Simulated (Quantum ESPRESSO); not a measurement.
# ErBi (Fm-3m) in Quantum ESPRESSO: band structure with PBEsol

Aim: the band structure of ErBi with PBEsol.

All numbers are computed with Quantum ESPRESSO 7.5; they aren't measurements. Logs are shortened: lines on timing, memory, paths and dates and some standing lists are left out, and cuts for length are marked.

## Step 1: Starting point

It takes space group Fm-3m (No. 225, cubic). The conventional cell has a = 6.186 Å, b = 6.186 Å, c = 6.186 Å, α = 90.00°, β = 90.00°, γ = 90.00°. Around Bi (site symmetry m-3m) lie 6 Er at 3.09 Å. Er (site symmetry m-3m) has 6 Bi at 3.09 Å as nearest neighbours.

## Step 2: Band structure, PBEsol, collinear spin, ferromagnetic start

The input, pw.in:

```
&CONTROL
  calculation = 'scf'
  prefix = 'pwscf'
  outdir = './tmp'
  pseudo_dir = './pseudo'
  tprnfor = .true.
  tstress = .true.
  disk_io = 'low'
/
&SYSTEM
  ibrav = 0
  nat = 2
  ntyp = 2
  ecutwfc = 55
  ecutrho = 440
  nbnd = 30
  input_dft = 'pbesol'
  occupations = 'smearing'
  smearing = 'fd'
  degauss = 0.00367493
  nspin = 2
  starting_magnetization(1) = 0
  starting_magnetization(2) = 0.1364
/
&ELECTRONS
  conv_thr = 4d-10
  electron_maxstep = 120
  mixing_beta = 0.3
/
ATOMIC_SPECIES
Bi   208.9804 Bi_pbe_v1.uspp.F.UPF
Er   167.2590 Er.paw.z_22.atompaw.wentzcovitch.v1.2.upf
CELL_PARAMETERS angstrom
   0.0000000000    3.0930000000    3.0930000000
   3.0930000000    0.0000000000    3.0930000000
   3.0930000000    3.0930000000    0.0000000000
ATOMIC_POSITIONS crystal
Bi     0.0000000000    0.0000000000    0.0000000000
Er     0.5000000000    0.5000000000    0.5000000000
K_POINTS automatic
8 8 8 0 0 0
```

The input, bands.in:

```
&CONTROL
  calculation = 'bands'
  prefix = 'pwscf'
  outdir = './tmp'
  pseudo_dir = './pseudo'
  disk_io = 'low'
  verbosity = 'high'
/
&SYSTEM
  ibrav = 0
  nat = 2
  ntyp = 2
  ecutwfc = 55
  ecutrho = 440
  nbnd = 30
  input_dft = 'pbesol'
  occupations = 'smearing'
  smearing = 'fd'
  degauss = 0.00367493
  nspin = 2
  starting_magnetization(1) = 0
  starting_magnetization(2) = 0.1364
/
&ELECTRONS
  conv_thr = 1d-08
  electron_maxstep = 120
  mixing_beta = 0.3
  diago_full_acc = .true.
  startingwfc = 'random'
/
ATOMIC_SPECIES
Bi   208.9804 Bi_pbe_v1.uspp.F.UPF
Er   167.2590 Er.paw.z_22.atompaw.wentzcovitch.v1.2.upf
CELL_PARAMETERS angstrom
   0.0000000000    3.0930000000    3.0930000000
   3.0930000000    0.0000000000    3.0930000000
   3.0930000000    3.0930000000    0.0000000000
ATOMIC_POSITIONS crystal
Bi     0.0000000000    0.0000000000    0.0000000000
Er     0.5000000000    0.5000000000    0.5000000000
K_POINTS crystal
60
 0.0000000000  0.0000000000  0.0000000000 1
 0.0625000000  0.0000000000  0.0625000000 1
 0.1250000000  0.0000000000  0.1250000000 1
 0.1875000000  0.0000000000  0.1875000000 1
 0.2500000000  0.0000000000  0.2500000000 1
 0.3125000000  0.0000000000  0.3125000000 1
 0.3750000000  0.0000000000  0.3750000000 1
 0.4375000000  0.0000000000  0.4375000000 1
 0.5000000000  0.0000000000  0.5000000000 1
 0.5000000000  0.0625000000  0.5625000000 1
 0.5000000000  0.1250000000  0.6250000000 1
 0.5000000000  0.1875000000  0.6875000000 1
 0.5000000000  0.2500000000  0.7500000000 1
 0.4375000000  0.3125000000  0.7500000000 1
 0.3750000000  0.3750000000  0.7500000000 1
 0.3375000000  0.3375000000  0.6750000000 1
 0.3000000000  0.3000000000  0.6000000000 1
 0.2625000000  0.2625000000  0.5250000000 1
 0.2250000000  0.2250000000  0.4500000000 1
 0.1875000000  0.1875000000  0.3750000000 1
 0.1500000000  0.1500000000  0.3000000000 1
 0.1125000000  0.1125000000  0.2250000000 1
 0.0750000000  0.0750000000  0.1500000000 1
 0.0375000000  0.0375000000  0.0750000000 1
 0.0000000000  0.0000000000  0.0000000000 1
 0.0625000000  0.0625000000  0.0625000000 1
 0.1250000000  0.1250000000  0.1250000000 1
 0.1875000000  0.1875000000  0.1875000000 1
 0.2500000000  0.2500000000  0.2500000000 1
 0.3125000000  0.3125000000  0.3125000000 1
 0.3750000000  0.3750000000  0.3750000000 1
 0.4375000000  0.4375000000  0.4375000000 1
 0.5000000000  0.5000000000  0.5000000000 1
 0.5250000000  0.4500000000  0.5250000000 1
 0.5500000000  0.4000000000  0.5500000000 1
 0.5750000000  0.3500000000  0.5750000000 1
 0.6000000000  0.3000000000  0.6000000000 1
 0.6250000000  0.2500000000  0.6250000000 1
 0.5833333333  0.2500000000  0.6666666667 1
 0.5416666667  0.2500000000  0.7083333333 1
 0.5000000000  0.2500000000  0.7500000000 1
 0.5000000000  0.2857142857  0.7142857143 1
 0.5000000000  0.3214285714  0.6785714286 1
 0.5000000000  0.3571428571  0.6428571429 1
 0.5000000000  0.3928571429  0.6071428571 1
 0.5000000000  0.4285714286  0.5714285714 1
 0.5000000000  0.4642857143  0.5357142857 1
 0.5000000000  0.5000000000  0.5000000000 1
 0.4821428571  0.4821428571  0.5357142857 1
 0.4642857143  0.4642857143  0.5714285714 1
 0.4464285714  0.4464285714  0.6071428571 1
 0.4285714286  0.4285714286  0.6428571429 1
 0.4107142857  0.4107142857  0.6785714286 1
 0.3928571429  0.3928571429  0.7142857143 1
 0.3750000000  0.3750000000  0.7500000000 1
 0.6250000000  0.2500000000  0.6250000000 1
 0.5937500000  0.1875000000  0.5937500000 1
 0.5625000000  0.1250000000  0.5625000000 1
 0.5312500000  0.0625000000  0.5312500000 1
 0.5000000000  0.0000000000  0.5000000000 1
```

Potentials or basis: SSSP 1.3 efficiency PBE.

On the command line:

```bash
$ OMP_NUM_THREADS=1 mpirun -n 2 pw.x -nk 2 -in pw.in > pw.out
$ OMP_NUM_THREADS=1 mpirun -n 2 pw.x -nk 2 -in bands.in > bands.out
```

pw.out:

```text
This program is part of the open-source Quantum ESPRESSO suite
     for quantum simulation of materials; please cite
         "P. Giannozzi et al., J. Phys.:Condens. Matter 21 395502 (2009);
         "P. Giannozzi et al., J. Phys.:Condens. Matter 29 465901 (2017);
         "P. Giannozzi et al., J. Chem. Phys. 152 154105 (2020);
     in publications or presentations arising from this work. More details at

     file Er.paw.z_22.atompaw.wentzcovitch.v1.2.upf: wavefunction(s)  6S 0P 5D 0D 4F 0F renormalized

     IMPORTANT: XC functional enforced from input :
     Exchange-correlation= PBESOL
                           (   1   4  10   8   0   0   0)
     Any further DFT definition will be discarded
     Please, verify this is what you really want

     Message from routine setup:
     using ibrav=0 with symmetry is DISCOURAGED, use correct ibrav instead

     K-points division:     npool     =       2
     Subspace diagonalization in iterative solution of the eigenvalue problem:
     a serial algorithm will be used

     G-vector sticks info
     --------------------
     sticks:   dense  smooth     PW     G-vecs:    dense   smooth      PW
     Sum        2077    1039    313                62247    22123    3647

     Using Slab Decomposition

     bravais-lattice index     =            0
     lattice parameter (alat)  =       8.2660  a.u.
     unit-cell volume          =     399.3616 (a.u.)^3
     number of atoms/cell      =            2
     number of atomic types    =            2
     number of electrons       =        37.00
     number of Kohn-Sham states=           30
     kinetic-energy cutoff     =      55.0000  Ry
     charge density cutoff     =     440.0000  Ry
     scf convergence threshold =      4.0E-10
     mixing beta               =       0.3000
     number of iterations used =            8  plain     mixing
     Exchange-correlation= PBESOL
                           (   1   4  10   8   0   0   0)

     celldm(1)=   8.265969  celldm(2)=   0.000000  celldm(3)=   0.000000
     celldm(4)=   0.000000  celldm(5)=   0.000000  celldm(6)=   0.000000

     crystal axes: (cart. coord. in units of alat)
               a(1) = (   0.000000   0.707107   0.707107 )
               a(2) = (   0.707107   0.000000   0.707107 )
               a(3) = (   0.707107   0.707107   0.000000 )

     reciprocal axes: (cart. coord. in units 2 pi/alat)
               b(1) = ( -0.707107  0.707107  0.707107 )
               b(2) = (  0.707107 -0.707107  0.707107 )
               b(3) = (  0.707107  0.707107 -0.707107 )

     PseudoPot. # 1 for Bi read from file:
     Bi_pbe_v1.uspp.F.UPF
     Pseudo is Ultrasoft + core correction, Zval = 15.0
     Generated by new atomic code, or converted to UPF format
     Using radial grid of  899 points,  6 beta functions with:
                l(1) =   0
                l(2) =   0
                l(3) =   1
                l(4) =   1
                l(5) =   2
                l(6) =   2
     Q(r) pseudized with  6 coefficients,  rinner =    1.000   1.000   1.000
                                                       1.000   1.000

     PseudoPot. # 2 for Er read from file:
     Er.paw.z_22.atompaw.wentzcovitch.v1.2.upf
     Pseudo is Projector augmented-wave + core cor, Zval = 22.0
     Generated using ATOMPAW code
     Shape of augmentation charge: BESSEL
     Using radial grid of 1114 points,  8 beta functions with:
                l(1) =   0
                l(2) =   0
                l(3) =   1
                l(4) =   1
                l(5) =   2
                l(6) =   2
                l(7) =   3
                l(8) =   3
     Q(r) pseudized with 0 coefficients

     atomic species   valence    mass     pseudopotential
     Bi               15.00   208.98040     Bi( 1.00)
     Er               22.00   167.25900     Er( 1.00)

     Starting magnetic structure
     atomic species   magnetization
     Bi              0.000
     Er              0.136

     48 Sym. Ops., with inversion, found

   Cartesian axes

     site n.     atom                  positions (alat units)
         1        Bi     tau(   1) = (   0.0000000   0.0000000   0.0000000  )
         2        Er     tau(   2) = (   0.7071068   0.7071068   0.7071068  )

     number of k points=    29  Fermi-Dirac smearing, width (Ry)=  0.0037
                       cart. coord. in units 2pi/alat
        k(    1) = (   0.0000000   0.0000000   0.0000000), wk =   0.0019531
        k(    2) = (   0.0883883   0.0883883  -0.0883883), wk =   0.0156250
        k(    3) = (   0.1767767   0.1767767  -0.1767767), wk =   0.0156250
        k(    4) = (   0.2651650   0.2651650  -0.2651650), wk =   0.0156250
        k(    5) = (  -0.3535534  -0.3535534   0.3535534), wk =   0.0078125
        k(    6) = (   0.1767767   0.0000000   0.0000000), wk =   0.0117188
[... 21 lines left out ...]
        k(   28) = (  -0.7071068   0.1767767  -0.0000000), wk =   0.0234375
        k(   29) = (  -0.7071068   0.3535534   0.0000000), wk =   0.0117188

     Dense  grid:    62247 G-vectors     FFT dimensions: (  60,  60,  60)

     Smooth grid:    22123 G-vectors     FFT dimensions: (  40,  40,  40)

     Check: negative core charge=   -0.000002
     Generating pointlists ...
     new r_m :   0.2917 (alat units)  2.4110 (a.u.) for type    1
     new r_m :   0.2917 (alat units)  2.4110 (a.u.) for type    2

     Initial potential from superposition of free atoms

     starting charge      35.9958, renormalised to      37.0000

     negative rho (up, down):  2.139E-02 2.145E-02
     Starting wfcs are   41 randomized atomic wfcs
     Checking if some PAW data can be deallocated...

     Self-consistent Calculation

     iteration #  1     ecut=    55.00 Ry     beta= 0.30
     Davidson diagonalization with overlap
     ethr =  1.00E-02,  avg # of iterations =  6.2

     negative rho (up, down):  2.183E-02 2.192E-02
[... 112 lines left out ...]
     total magnetization       =    -0.02 Bohr mag/cell
     absolute magnetization    =     0.11 Bohr mag/cell

[... 48 further cycles ...]
     iteration # 59     ecut=    55.00 Ry     beta= 0.30
     Davidson diagonalization with overlap
     ethr =  2.38E-06,  avg # of iterations =  1.0

     negative rho (up, down):  2.277E-02 2.269E-02
[... 103 lines left out ...]
     iteration # 68     ecut=    55.00 Ry     beta= 0.30
     Davidson diagonalization with overlap
     ethr =  6.36E-12,  avg # of iterations =  1.0

     negative rho (up, down):  2.278E-02 2.270E-02

     Magnetic moment per site  (integrated on atomic sphere of radius R)
     atom   1 (R=0.292)  charge= 13.1209  magn=  0.0160
     atom   2 (R=0.292)  charge= 19.9779  magn=  2.5863

     End of self-consistent calculation

 ------ SPIN UP ------------

          k = 0.0000 0.0000 0.0000 (  2733 PWs)   bands (ev):

   -37.2358 -11.2181 -11.2181 -11.2181  -9.3781  -9.3781  -9.3187  -9.3187
    -9.3187   1.1624   9.3831   9.8127   9.8127   9.8127  10.3708  10.3708
    10.3708  13.8800  13.8800  13.8800  14.2809  14.2809  14.2809  15.2449
    15.2449  15.2859  19.0588  23.9304  23.9304  23.9304
[... 178 lines left out ...]
   -37.2333 -11.3069 -11.2915 -11.2685  -9.3537  -9.3075  -9.3057  -9.2981
    -9.2935   2.3785   9.2938   9.4124   9.8667   9.9028   9.9200  10.2914
    10.2973  10.3596  10.4575  11.1526  15.2366  15.5613  16.5526  16.9813
    17.8684  19.3887  21.4757  21.6146  22.9847  24.3633

          k =-0.7071 0.1768-0.0000 (  2752 PWs)   bands (ev):

   -37.2331 -11.2878 -11.2759 -11.2564  -9.3744  -9.3368  -9.3208  -9.2987
    -9.2958   2.2795   9.4160   9.8246   9.8636   9.8694   9.8996  10.2401
    10.2881  10.3375  11.1439  11.2129  13.9346  15.7048  16.6964  17.0441
    17.1616  18.2300  22.4590  22.7247  23.6188  24.2312

          k =-0.7071 0.3536 0.0000 (  2740 PWs)   bands (ev):

   -37.2331 -11.3021 -11.2731 -11.2731  -9.3742  -9.3081  -9.3081  -9.3047
    -9.2958   2.3731   9.4160   9.8731   9.8731   9.9185  10.0399  10.2008
    10.2008  10.4189  10.4189  10.6748  15.5488  15.5488  15.8174  17.0440
    17.4858  20.2098  21.4756  22.0588  22.0588  24.9801

 ------ SPIN DOWN ----------

          k = 0.0000 0.0000 0.0000 (  2733 PWs)   bands (ev):

   -36.1191 -10.4252 -10.4252 -10.4252  -9.3743  -9.3743  -9.3146  -9.3146
    -9.3146   1.2024  11.7191  11.7191  11.7191  11.9283  11.9283  11.9283
    12.4416  14.1488  14.1488  14.1488  14.4805  14.4805  14.4805  15.3930
    15.4517  15.4517  19.2028  24.1288  24.1288  24.1288
[... 178 lines left out ...]
   -36.1162 -10.5566 -10.5298 -10.4845  -9.3387  -9.3019  -9.2965  -9.2929
    -9.2421   2.4158   9.4003  10.4596  11.0546  11.6817  11.6826  11.8183
    12.2003  12.2126  12.2334  12.5179  15.4518  15.7940  16.7899  17.2820
    18.1109  19.5659  21.6472  21.8331  23.1469  24.5335

          k =-0.7071 0.1768-0.0000 (  2752 PWs)   bands (ev):

   -36.1160 -10.5087 -10.5045 -10.4691  -9.3702  -9.3157  -9.3113  -9.2938
    -9.2919   2.3084   9.9277  10.9237  11.0359  11.6720  11.7520  11.8557
    12.2012  12.2194  12.2905  12.5204  14.1265  15.9037  16.9926  17.3781
    17.4080  18.4599  22.5772  22.9541  23.7940  24.3376

          k =-0.7071 0.3536 0.0000 (  2740 PWs)   bands (ev):

   -36.1160 -10.5535 -10.4888 -10.4888  -9.3701  -9.3021  -9.3021  -9.2919
    -9.2607   2.4054  10.3417  10.3417  10.3502  11.6825  11.6825  11.7954
    12.1999  12.1999  12.2348  12.5204  15.7707  15.7707  16.0289  17.3781
    17.7551  20.3636  21.7019  22.2449  22.2449  25.1197

     the Fermi energy is    12.2309 ev

!    total energy              =   -1062.51830957 Ry
     estimated scf accuracy    <          4.2E-11 Ry
     smearing contrib. (-TS)   =      -0.00632183 Ry
     internal energy E=F+TS    =   -1062.51198774 Ry

     The total energy is F=E-TS. E is the sum of the following terms:
     one-electron contribution =    -311.25305687 Ry
     hartree contribution      =     165.34580413 Ry
     xc contribution           =     -97.06343155 Ry
     ewald contribution        =    -339.60164917 Ry
     one-center paw contrib.   =    -479.93965427 Ry

     total magnetization       =     2.65 Bohr mag/cell
     absolute magnetization    =     2.65 Bohr mag/cell

     convergence has been achieved in  68 iterations

     negative rho (up, down):  2.278E-02 2.270E-02

     Forces acting on atoms (cartesian axes, Ry/au):

     atom    1 type  1   force =     0.00000000    0.00000000   -0.00000000
     atom    2 type  2   force =     0.00000000   -0.00000000   -0.00000000

     Total force =     0.000000     Total SCF correction =     0.000000

     Computing stress (Cartesian axis) and pressure

     negative rho (up, down):  2.278E-02 2.270E-02
          total   stress  (Ry/bohr**3)                   (kbar)     P=       17.24
   0.00011718   0.00000000  -0.00000000           17.24        0.00       -0.00
   0.00000000   0.00011718  -0.00000000            0.00       17.24       -0.00
  -0.00000000  -0.00000000   0.00011718           -0.00       -0.00       17.24

=------------------------------------------------------------------------------=
   JOB DONE.
=------------------------------------------------------------------------------=
```

It took 7.7 min on 2 MPI ranks of Arm Neoverse V2, shared host; peak memory 0.82 GiB.

Results:

```
Free energy                                           : -14456.2981 eV
Pressure                                              : 1.7 GPa
Band gap on the k mesh                                : none (metal or under the smearing width)
Net moment                                            : 2.65 μB per cell
Absolute moment                                       : 2.65 μB per cell
Site moments                                          : Bi +0.02; Er +2.59 μB
Valence electrons inside the program's atomic spheres : Bi 13.12; Er 19.98
```

Levels at the corners of the path, in eV from the Fermi level:
Spin up:
```
point  band 16  band 17  band 18  band 19  band 20  band 21  band 22  band 23  band 24  band 25
    Γ    -1.86    -1.86     1.65     1.65     1.65     2.05     2.05     2.05     3.01     3.01
    X    -1.94    -1.94    -1.90    -0.04    -0.04     0.33     2.95     3.97     4.81     4.81
    W    -2.03    -2.03    -1.81    -1.81    -1.56     3.32     3.32     3.59     4.81     5.25
    K    -2.25    -1.94    -1.89    -1.80    -0.63     1.76     4.27     4.43     4.77     5.31
    Γ    -1.86    -1.86     1.65     1.65     1.65     2.05     2.05     2.05     3.01     3.01
    L    -1.89    -1.89    -1.86    -1.15    -1.15     3.76     3.90     3.96     3.96     7.09
    U    -2.25    -1.94    -1.89    -1.80    -0.63     1.76     4.27     4.43     4.77     5.31
    W    -2.03    -2.03    -1.81    -1.81    -1.56     3.32     3.32     3.59     4.81     5.25
    L    -1.89    -1.89    -1.86    -1.15    -1.15     3.76     3.90     3.96     3.96     7.09
    K    -2.25    -1.94    -1.89    -1.80    -0.63     1.76     4.27     4.43     4.77     5.31
    U    -2.25    -1.94    -1.89    -1.80    -0.63     1.76     4.27     4.43     4.77     5.31
    X    -1.94    -1.94    -1.90    -0.04    -0.04     0.33     2.95     3.97     4.81     4.81
```
Spin down:
```tsv
point	band 16	band 17	band 18	band 19	band 20	band 21
Γ	-0.30	0.21	1.92	1.92	1.92	2.25
X	-0.22	-0.03	0.29	0.42	0.42	0.48
W	-0.44	-0.03	-0.03	0.00	0.29	3.54
K	-0.31	-0.03	-0.02	0.07	0.29	1.96
Γ	-0.30	0.21	1.92	1.92	1.92	2.25
L	-0.51	-0.04	0.00	0.00	0.27	3.92
U	-0.31	-0.03	-0.02	0.07	0.29	1.96
W	-0.44	-0.03	-0.03	0.00	0.29	3.54
L	-0.51	-0.04	0.00	0.00	0.27	3.92
K	-0.31	-0.03	-0.02	0.07	0.29	1.96
U	-0.31	-0.03	-0.02	0.07	0.29	1.96
X	-0.22	-0.03	0.29	0.42	0.42	0.48
```

Caveat: the potentials were made for another functional, which shifts forces and pressure; the magnetic or orbital state may not be the lowest; some levels on the path didn't converge; spin-orbit coupling is left out, which moves the levels of the heavy elements; without U or exact exchange the f levels are misplaced, which can close gaps and shift moments and volumes.
